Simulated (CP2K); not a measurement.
Crystal: NbC (Niobocarbide).

```
Nb C
1.0
     3.16013    0.00000    0.00000
     1.58007    2.73675    0.00000
     1.58007    0.91225    2.58024
Nb C
1 1
Direct
  0.00000 0.00000 0.00000
  0.50000 0.50000 0.50000
```

Base run:

* Program: CP2K 2026.2
* Functional: LDA
* Potentials or basis: POTENTIAL_UZH Nb GTH-PBE-q13, C GTH-PBE-q4; TZVP-MOLOPT-PBE-GTH basis
* Density cutoff: 9184 eV
* k mesh: 10 × 10 × 10
* Occupations: fermi-dirac, width 0.05 eV
* Spin: no spin polarisation

Its results: band gap on the k mesh none (metal or under the smearing width); pressure -3.0 GPa.

Q: The run is repeated on the same cell with these changes: functional from LDA to PBE. What comes out?

A: Band gap on the k mesh none (metal or under the smearing width); pressure 5.8 GPa.

PBE binds less tightly than LDA, so the same cell stands under more pressure.

Caveats: the basis of atomic orbitals isn't converged, which shifts pressures, moduli and gaps; the potentials were made for another functional, which shifts forces and pressure (some runs).

Of two timed runs behind this (inputs of 2 atoms), the shorter needed 68 s of wall time and the longer 69 s, on one thread of Arm Neoverse V2. Launch command: `OMP_NUM_THREADS=1 cp2k.psmp -i nbc_charges.inp -o nbc_charges.out`. The hosts were shared, so the times are rough.
